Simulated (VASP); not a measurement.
# OF2 (Pnma) in VASP: electric field gradients with PBE

Aim: the electric field gradients of OF2 with PBE.

All numbers are computed with VASP 6.6.1; they aren't measurements. Logs are shortened: lines on timing, memory, paths and dates and some standing lists are left out, and cuts for length are marked.

### Step 1. The crystal as given

It takes space group Pnma (No. 62, orthorhombic). Conventional cell: a = 9.581 Å, b = 3.150 Å, c = 5.411 Å, α = 90.00°, β = 90.00°, γ = 90.00°. Around O (site symmetry m) lie 2 F at 1.42 Å. F (site symmetry m) has 1 O at 1.42 Å as nearest neighbours. Around F (site symmetry m) lie 1 O at 1.42 Å.

The cell comes from a database or a generator and needn't be the stable form of this composition.

### Step 2. Electric field gradients, PBE

The input, INCAR:

```
SYSTEM = OF2
PREC = Accurate
ENCUT = 520
EDIFF = 1E-8
ISMEAR = -1
SIGMA = 0.05
LREAL = .False.
LASPH = .True.
NELM = 100
ALGO = Fast
ISIF = 2
LWAVE = .False.
LCHARG = .False.
GGA = PE
LEFG = .True.
NBANDS = 52
```

The input, KPOINTS:

```
Automatic mesh
0
Gamma
  4 10 6
  0 0 0
```

The input, POSCAR:

```
OF2
1.0
    9.5807929700      0.0000000000      0.0000000000
    0.0000000000      3.1497532700      0.0000000000
    0.0000000000      0.0000000000      5.4113425600
O F
4 8
Direct
    0.3804186100      0.2500000000      0.9189550700
    0.8804186100      0.2500000000      0.5810449300
    0.6195813900      0.7500000000      0.0810449300
    0.1195813900      0.7500000000      0.4189550700
    0.9531970000      0.2500000000      0.8090997200
    0.4531970000      0.2500000000      0.6909002800
    0.0468030000      0.7500000000      0.1909002800
    0.5468030000      0.7500000000      0.3090997200
    0.2382695000      0.2500000000      0.8479408900
    0.7382695000      0.2500000000      0.6520591100
    0.7617305000      0.7500000000      0.1520591100
    0.2617305000      0.7500000000      0.3479408900
```

Potentials or basis: VASP PAW PBE potentials, release 64 (O, F).

Launch:

```bash
> cat potpaw_PBE.64/O/POTCAR potpaw_PBE.64/F/POTCAR > POTCAR
> mpirun -np 1 vasp_std > vasp.out
```

OUTCAR:

```text
SYSTEM = OF2
   PREC = Accurate
   ENCUT = 520
   EDIFF = 1E-8
   ISMEAR = -1
   LREAL = .False.
   LASPH = .True.
   NELM = 100
   ISIF = 2
   GGA = PE

 ion  position               nearest neighbor table
   1  0.380  0.250  0.919-   9 1.42   6 1.42
   2  0.880  0.250  0.581-  10 1.42   5 1.42
   3  0.620  0.750  0.081-  11 1.42   8 1.42
   4  0.120  0.750  0.419-  12 1.42   7 1.42
   5  0.953  0.250  0.809-   2 1.42
   6  0.453  0.250  0.691-   1 1.42
   7  0.047  0.750  0.191-   4 1.42
   8  0.547  0.750  0.309-   3 1.42
   9  0.238  0.250  0.848-   1 1.42
  10  0.738  0.250  0.652-   2 1.42
  11  0.762  0.750  0.152-   3 1.42
  12  0.262  0.750  0.348-   4 1.42

  LATTYP: Found a simple orthorhombic cell.
 ALAT       =     3.1497532700
 B/A-ratio  =     1.7180210944
 C/A-ratio  =     3.0417598297

  Lattice vectors:

 A1 = (   0.0000000000,   3.1497532700,   0.0000000000)
 A2 = (   0.0000000000,   0.0000000000,   5.4113425600)
 A3 = (   9.5807929700,   0.0000000000,   0.0000000000)

Analysis of symmetry for initial positions (statically):
=====================================================================
 Subroutine PRICEL returns:
 Original cell was already a primitive cell.

 Routine SETGRP: Setting up the symmetry group for a
 simple orthorhombic supercell.

 Subroutine GETGRP returns: Found  8 space group operations
 (whereof  2 operations were pure point group operations)
 out of a pool of  8 trial point group operations.

The static configuration has the point symmetry S_2 .
 The point group associated with its full space group is D_2h.

Analysis of symmetry for dynamics (positions and initial velocities):
=====================================================================
 Subroutine PRICEL returns:
 Original cell was already a primitive cell.

 Routine SETGRP: Setting up the symmetry group for a
 simple orthorhombic supercell.

 Subroutine GETGRP returns: Found  8 space group operations
 (whereof  2 operations were pure point group operations)
 out of a pool of  8 trial point group operations.

The dynamic configuration has the point symmetry S_2 .
 The point group associated with its full space group is D_2h.

 Subroutine INISYM returns: Found  8 space group operations
 (whereof  2 operations are pure point group operations),
 and found     1 'primitive' translations

----------------------------------------------------------------------------------------

                                     Primitive cell

  volume of cell :     163.2988

  direct lattice vectors                    reciprocal lattice vectors
     9.580792970  0.000000000  0.000000000     0.104375494  0.000000000  0.000000000
     0.000000000  3.149753270  0.000000000     0.000000000  0.317485185  0.000000000
     0.000000000  0.000000000  5.411342560     0.000000000  0.000000000  0.184797024

  length of vectors
     9.580792970  3.149753270  5.411342560     0.104375494  0.317485185  0.184797024

  position of ions in fractional coordinates (direct lattice)
     0.380418610  0.250000000  0.918955070
     0.880418610  0.250000000  0.581044930
     0.619581390  0.750000000  0.081044930
     0.119581390  0.750000000  0.418955070
     0.953197000  0.250000000  0.809099720
     0.453197000  0.250000000  0.690900280
     0.046803000  0.750000000  0.190900280
     0.546803000  0.750000000  0.309099720
     0.238269500  0.250000000  0.847940890
     0.738269500  0.250000000  0.652059110
     0.761730500  0.750000000  0.152059110
     0.261730500  0.750000000  0.347940890

  ion indices of the primitive-cell ions
   primitive index   ion index
                 1           1
                 2           2
                 3           3
[... 102 lines left out ...]
  volume/ion in A,a.u.               =      13.61        91.83
  Fermi-wavevector in a.u.,A,eV,Ry     =   1.290557  2.438799 22.661008  1.665537
  Thomas-Fermi vector in A             =   2.422381
   LORBIT       =      0    0 simple, 1 ext, 2 COOP (PROOUT), +10 PAW based schemes
   GGA     = PE    functional components
   LHFCALC =     F    Hartree Fock is set to
   AEXX    =    0.0000 exact exchange contribution
   IVDW    =     0    specifies the selected vdW correction
   LEPSILON=     F    determine dielectric tensor
   LRPA    =     F    only Hartree local field effects (RPA)
 non-spin polarized calculation
 RMM-DIIS sequential band-by-band and
  energy-cutoff  :      520.00
  volume of cell :      163.30
 maximum number of plane-waves:      4432
 NGX is ok and might be reduce to    72
   NGX = 35   NGY = 11   NGZ = 21

 number of electron      79.9999968 magnetization

 Free energy of the ion-electron system (eV)
  ---------------------------------------------------
  ext. energy  EPLUGINS =         0.00000000
  ---------------------------------------------------
  free energy    TOTEN  =       -34.03793377 eV

  energy without entropy =      -34.03793377  energy(sigma->0) =      -34.03793377

 E-fermi :  -1.1623     XC(G=0):  -8.3204

 val. band max:       -2.2783545755   @ k =   0.0000   0.0000   0.0000
 cond. band min:       0.1880364553   @ k =   0.0000   0.0000   0.5000
 fundamental gap:      2.4663910308
 Fermi energy:        -1.1622825011

 k-point     1 :       0.0000    0.0000    0.0000
  band No.  band energies     occupation
      1     -28.8559      2.00000
      2     -28.7483      2.00000
      3     -28.7289      2.00000
      4     -28.6828      2.00000
      5     -26.0269      2.00000
      6     -25.9524      2.00000
[... 1309 lines left out ...]
     51       9.1377      0.00000
     52       9.1452      0.00000

 [... further k-points ...]

------------------------ aborting loop because EDIFF is reached ----------------------------------------

  FORCE on cell =-STRESS in cart. coord.  units (eV):
  Direction    XX          YY          ZZ          XY          YZ          ZX
  --------------------------------------------------------------------------------------
  -------------------------------------------------------------------------------------
  Total        5.0157929      1.6588383      3.4570732      0.0000000      0.0000000      0.0000000
  in kB       49.2115627     16.2753985     33.9184608      0.0000000      0.0000000      0.0000000
  external PRESSURE =      33.1351406 kB  Pullay stress =       0.0000000 kB

 VOLUME and BASIS-vectors are now :
 -----------------------------------------------------------------------------
  energy-cutoff  :      520.00
  volume of cell :      163.30
      direct lattice vectors                 reciprocal lattice vectors
     9.580792970  0.000000000  0.000000000     0.104375494  0.000000000  0.000000000
     0.000000000  3.149753270  0.000000000     0.000000000  0.317485185  0.000000000
     0.000000000  0.000000000  5.411342560     0.000000000  0.000000000  0.184797024

 POSITION                                       TOTAL-FORCE (eV/Angst)
 -----------------------------------------------------------------------------------
      3.64471      0.78744      4.97278         0.142703     -0.000000      0.380307
      8.43511      0.78744      3.14423         0.142703     -0.000000     -0.380307
      5.93608      2.36231      0.43856        -0.142703     -0.000000     -0.380307
      1.14568      2.36231      2.26711        -0.142703     -0.000000      0.380307
      9.13238      0.78744      4.37832         0.289038     -0.000000      0.358558
      4.34199      0.78744      3.73870         0.289038     -0.000000     -0.358558
      0.44841      2.36231      1.03303        -0.289038      0.000000     -0.358558
      5.23881      2.36231      1.67264        -0.289038      0.000000      0.358558
      2.28281      0.78744      4.58850        -0.448767      0.000000     -0.044437
      7.07321      0.78744      3.52852        -0.448767     -0.000000      0.044437
      7.29798      2.36231      0.82284         0.448767     -0.000000      0.044437
      2.50759      2.36231      1.88283         0.448767     -0.000000     -0.044437
 -----------------------------------------------------------------------------------
    total drift:                               -0.000000     -0.000000      0.000000

  FREE ENERGIE OF THE ION-ELECTRON SYSTEM (eV)
  ---------------------------------------------------
  free  energy   TOTEN  =       -34.0379337741 eV

  energy  without entropy=      -34.0379337740  energy(sigma->0) =      -34.03793377

 Electric field gradients (V/A^2)
---------------------------------------------------------------------
 ion       V_xx      V_yy      V_zz      V_xy      V_xz      V_yz
---------------------------------------------------------------------
   1     279.362  -467.582   188.220    -0.000   -45.985     0.000
   2     279.362  -467.582   188.220    -0.000    45.985    -0.000
   3     279.362  -467.582   188.220     0.000   -45.985    -0.000
   4     279.362  -467.582   188.220     0.000    45.985    -0.000
   5     -20.313  -283.099   303.412    -0.000   302.035    -0.000
   6     -20.313  -283.099   303.412     0.000  -302.035    -0.000
   7     -20.313  -283.099   303.412    -0.000   302.035    -0.000
   8     -20.313  -283.099   303.412    -0.000  -302.035    -0.000
   9     443.554  -284.285  -159.269    -0.000   165.193     0.000
  10     443.554  -284.285  -159.269    -0.000  -165.193    -0.000
  11     443.554  -284.285  -159.269    -0.000   165.193    -0.000
  12     443.554  -284.285  -159.269    -0.000  -165.193     0.000
---------------------------------------------------------------------

 Electric field gradients after diagonalization (V/A^2)
 (convention: |V_zz| > |V_xx| > |V_yy|)
----------------------------------------------------------------------
 ion       V_xx      V_yy      V_zz     asymmetry (V_yy - V_xx)/ V_zz
----------------------------------------------------------------------
   1     298.532   169.051  -467.582       0.277
   2     298.532   169.051  -467.582       0.277
   3     298.532   169.051  -467.582       0.277
   4     298.532   169.051  -467.582       0.277
   5    -283.099  -201.123   484.222       0.169
   6    -283.099  -201.123   484.222       0.169
   7    -283.099  -201.123   484.222       0.169
   8    -283.099  -201.123   484.222       0.169
   9    -284.285  -201.570   485.854       0.170
  10    -284.285  -201.570   485.854       0.170
  11    -284.285  -201.570   485.854       0.170
  12    -284.285  -201.570   485.854       0.170
----------------------------------------------------------------------

           NMR quadrupolar parameters

 Cq : quadrupolar parameter    Cq=e*Q*V_zz/h
 eta: asymmetry parameters     (V_yy - V_xx)/ V_zz
 Q  : nuclear electric quadrupole moment in mb (millibarn)
----------------------------------------------------------------------
 ion       Cq(MHz)       eta       Q (mb)
----------------------------------------------------------------------
   1      -1.131       0.277       1.000
   2      -1.131       0.277       1.000
   3      -1.131       0.277       1.000
   4      -1.131       0.277       1.000
   5       1.171       0.169       1.000
   6       1.171       0.169       1.000
   7       1.171       0.169       1.000
   8       1.171       0.169       1.000
   9       1.175       0.170       1.000
  10       1.175       0.170       1.000
  11       1.175       0.170       1.000
  12       1.175       0.170       1.000
----------------------------------------------------------------------
```

Run time: 6.6 min. Hardware: 1 thread of AMD EPYC 9R45 (Zen 5), shared host; peak memory 0.48 GiB.

Results:

```
Free energy            : -34.0379 eV
Pressure               : 3.3 GPa
Largest force          : 0.461 eV/Å
Band gap on the k mesh : 2.47 eV, indirect (least direct gap 2.55 eV)
```

Forces in eV/Å, atoms in the order of the input:
```
O    0.143  0.000  0.380
O    0.143  0.000 -0.380
O   -0.143  0.000 -0.380
O   -0.143  0.000  0.380
F    0.289  0.000  0.359
F    0.289  0.000 -0.359
F   -0.289  0.000 -0.359
F   -0.289  0.000  0.359
F   -0.449  0.000 -0.044
F   -0.449  0.000  0.044
F    0.449  0.000  0.044
F    0.449  0.000 -0.044
```

Electric field gradients, principal values (V/Å²):
```
atom       Vxx       Vyy       Vzz
 1 O   169.051   298.532  -467.582
 2 O   169.051   298.532  -467.582
 3 O   169.051   298.532  -467.582
 4 O   169.051   298.532  -467.582
 5 F  -201.123  -283.099   484.222
 6 F  -201.123  -283.099   484.222
 7 F  -201.123  -283.099   484.222
 8 F  -201.123  -283.099   484.222
 9 F  -201.570  -284.285   485.854
10 F  -201.570  -284.285   485.854
11 F  -201.570  -284.285   485.854
12 F  -201.570  -284.285   485.854
```
